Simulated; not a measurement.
**Sensitivity of the gradients in BePH4NO4 to the input**

This input was run with an electronic-structure code:

```yaml
crystal:
  lattice:
    - [8.70990538, 0.0, 0.0]
    - [0.0, 8.58708058, 0.0]
    - [0.0, 0.0, 4.92650173]
  atoms:
    - { symbol: Be, position: [0.67353746, 0.59386656, 0.66274968] }
    - { symbol: Be, position: [0.82646254, 0.09386656, 0.16274968] }
    - { symbol: Be, position: [0.17353746, 0.90613344, 0.66274968] }
    - { symbol: Be, position: [0.32646254, 0.40613344, 0.16274968] }
    - { symbol: H, position: [0.01225926, 0.7218331, 0.34506754] }
    - { symbol: H, position: [0.98774074, 0.2781669, 0.84506754] }
    - { symbol: H, position: [0.51225926, 0.7781669, 0.34506754] }
    - { symbol: H, position: [0.48774074, 0.2218331, 0.84506754] }
    - { symbol: H, position: [0.50740984, 0.70938955, 0.0293902] }
    - { symbol: H, position: [0.49259016, 0.29061045, 0.5293902] }
    - { symbol: H, position: [0.902033, 0.63482145, 0.10225886] }
    - { symbol: H, position: [0.097967, 0.36517855, 0.60225886] }
    - { symbol: H, position: [0.402033, 0.86517855, 0.10225886] }
    - { symbol: H, position: [0.597967, 0.13482145, 0.60225886] }
    - { symbol: H, position: [0.09977433, 0.6255738, 0.08902444] }
    - { symbol: H, position: [0.99259016, 0.20938955, 0.5293902] }
    - { symbol: H, position: [0.59977433, 0.8744262, 0.08902444] }
    - { symbol: H, position: [0.40022567, 0.1255738, 0.58902444] }
    - { symbol: H, position: [0.00740984, 0.79061045, 0.0293902] }
    - { symbol: H, position: [0.90022567, 0.3744262, 0.58902444] }
    - { symbol: P, position: [0.3152768, 0.58485071, 0.66222284] }
    - { symbol: P, position: [0.6847232, 0.41514929, 0.16222284] }
    - { symbol: P, position: [0.8152768, 0.91514929, 0.66222284] }
    - { symbol: P, position: [0.1847232, 0.08485071, 0.16222284] }
    - { symbol: "N", position: [0.00453861, 0.69134106, 0.14470198] }
    - { symbol: "N", position: [0.99546139, 0.30865894, 0.64470198] }
    - { symbol: "N", position: [0.49546139, 0.19134106, 0.64470198] }
    - { symbol: "N", position: [0.50453861, 0.80865894, 0.14470198] }
    - { symbol: O, position: [0.23280255, 0.9545094, 0.96516277] }
    - { symbol: O, position: [0.73591235, 0.46309138, 0.44941337] }
    - { symbol: O, position: [0.73674548, 0.76418729, 0.58254189] }
    - { symbol: O, position: [0.23674548, 0.73581271, 0.58254189] }
    - { symbol: O, position: [0.76408765, 0.96309138, 0.94941337] }
    - { symbol: O, position: [0.23591235, 0.03690862, 0.44941337] }
    - { symbol: O, position: [0.48855988, 0.60762156, 0.65576543] }
    - { symbol: O, position: [0.51144012, 0.39237844, 0.15576543] }
    - { symbol: O, position: [0.98855988, 0.89237844, 0.65576543] }
    - { symbol: O, position: [0.01144012, 0.10762156, 0.15576543] }
    - { symbol: O, position: [0.76325452, 0.26418729, 0.08254189] }
    - { symbol: O, position: [0.26408765, 0.53690862, 0.94941337] }
    - { symbol: O, position: [0.73280255, 0.5454906, 0.96516277] }
    - { symbol: O, position: [0.76719745, 0.0454906, 0.46516277] }
    - { symbol: O, position: [0.26719745, 0.4545094, 0.46516277] }
    - { symbol: O, position: [0.26325452, 0.23581271, 0.08254189] }
kpoints:
  mp_grid: { grid: [1, 1, 2] }
scf:
  occupations: { method: cold, width: 0.01 }
hamiltonian:
  xc: pbe
  pseudopotentials: { kind: paw }
output:
  forces: true
  stress: true
  populations: true
  efg:
    quadrupole_moments_barn: { Be: 0.05288, H: 0.00285783, "N": 0.02044, O: -0.02558 }
    contact_densities: true
```

```sh
dft run input.yaml --threads 1 --pin off --max-ram 2560MiB --backend cpu --events-out ev --progress --plain --runs-dir out
```

It converged. Of its output the block on the nuclei alone is shown, without the SCF iterations, energies, forces and stress (one atom of each set):

```
--- PAW observables at the nuclei: V_zz in 10²¹ V/m², potentials from the cell's mean, atoms counted from 1 ---
  atom   1  Be V_zz =    +0.105399   η = 0.4512   by run symmetry: allowed   C_q = +0.1348 MHz
            electrostatic potential = -239.634092 V   contact ρ = 238.422704 e/Å³
  atom   5  H  V_zz =    +3.174551   η = 0.0287   by run symmetry: allowed   C_q = +0.2194 MHz
            electrostatic potential = -36.204188 V   contact ρ = 3.049462 e/Å³
  atom   9  H  V_zz =    +3.141203   η = 0.0024   by run symmetry: allowed   C_q = +0.2171 MHz
            electrostatic potential = -36.179296 V   contact ρ = 3.058691 e/Å³
  atom  11  H  V_zz =    +2.629408   η = 0.0142   by run symmetry: allowed   C_q = +0.1817 MHz
            electrostatic potential = -36.203990 V   contact ρ = 2.939905 e/Å³
  atom  15  H  V_zz =    +2.546539   η = 0.0091   by run symmetry: allowed   C_q = +0.1760 MHz
            electrostatic potential = -36.217953 V   contact ρ = 2.918772 e/Å³
  atom  21  P  V_zz =    -0.769065   η = 0.8157   by run symmetry: allowed
            electrostatic potential = -1487.328984 V   contact ρ = 16006.481949 e/Å³
  atom  25  N  V_zz =    +0.635251   η = 0.9507   by run symmetry: allowed   C_q = +0.3140 MHz
            electrostatic potential = -508.409790 V   contact ρ = 1410.820107 e/Å³
  atom  29  O  V_zz =    +8.961004   η = 0.3731   by run symmetry: allowed   C_q = -5.5426 MHz
            electrostatic potential = -618.787170 V   contact ρ = 2155.013670 e/Å³
  atom  30  O  V_zz =    +9.058358   η = 0.3343   by run symmetry: allowed   C_q = -5.6028 MHz
            electrostatic potential = -618.800964 V   contact ρ = 2154.954949 e/Å³
  atom  31  O  V_zz =    +9.742500   η = 0.0772   by run symmetry: allowed   C_q = -6.0259 MHz
            electrostatic potential = -619.004969 V   contact ρ = 2154.499628 e/Å³
  atom  35  O  V_zz =    +9.764588   η = 0.0889   by run symmetry: allowed   C_q = -6.0396 MHz
            electrostatic potential = -618.825287 V   contact ρ = 2154.376297 e/Å³
```

**Question.** Can these gradients be trusted, and how do they compare with a run on standard settings?

**Answer.** They agree with the standard run. Against the standard input the change is `scf.occupations.method`: fermi_dirac → cold; `scf.occupations.width`: 0.02 → 0.01; `kpoints.mp_grid.grid`: [3, 3, 5] → [1, 1, 2]. A site carries the number of its first atom; V_zz in 10²¹ V/m².

| site | atom | V_zz standard | η standard | V_zz here | η here |
| --- | --- | --- | --- | --- | --- |
| Be | 1 | 0.10 | 0.44 | 0.11 | 0.45 |
| H5 | 5 | 3.18 | 0.03 | 3.17 | 0.03 |
| H9 | 9 | 3.14 | 0.00 | 3.14 | 0.00 |
| H11 | 11 | 2.63 | 0.01 | 2.63 | 0.01 |
| H15 | 15 | 2.55 | 0.01 | 2.55 | 0.01 |
| P | 21 | -0.77 | 0.77 | -0.77 | 0.82 |
| N | 25 | -0.63 | 1.00 | 0.64 | 0.95 |
| O29 | 29 | 8.98 | 0.37 | 8.96 | 0.37 |
| O30 | 30 | 9.08 | 0.33 | 9.06 | 0.33 |
| O31 | 31 | 9.81 | 0.07 | 9.74 | 0.08 |
| O35 | 35 | 9.79 | 0.09 | 9.76 | 0.09 |

The largest change of V_zz along a kept axis is on O31, from 9.81 to 9.74. In per cent, |V_zz| changes by 0 on H, -1 on P, -1 to 0 on O (all sites that start above 0.5, bar those whose gradient vanishes or changes sign or whose main axis turns by over 40°). On N the largest principal value lies along another axis in the second run, so the two V_zz can't be compared directly. The gap of 5.4 eV is far wider than the smearing, so the levels stay full or empty whatever the smearing's form; with a small gap this would fail. SCF iterations: 7 and 7. In the changed run the k-mesh is coarser than the standard one, yet the gradients stay close to the reference.

On the reference run: At this cell the PBE pressure is 6 GPa, so with PBE the cell would grow if it were relaxed. The entry's cell may itself be off. The largest force is 0.7 eV/Å, so the atoms aren't at the calculated equilibrium and relaxing them would move these values. The lattice is static: at room temperature ammonium may turn and average the couplings of its hydrogen.

Cost: of two timed runs behind this (inputs of 44 atoms), the shorter took 7.2 s of wall time and the longer 48 s, on one thread of Intel Xeon 6975P-C (Granite Rapids). The hosts were shared with other jobs. The program was a development build.
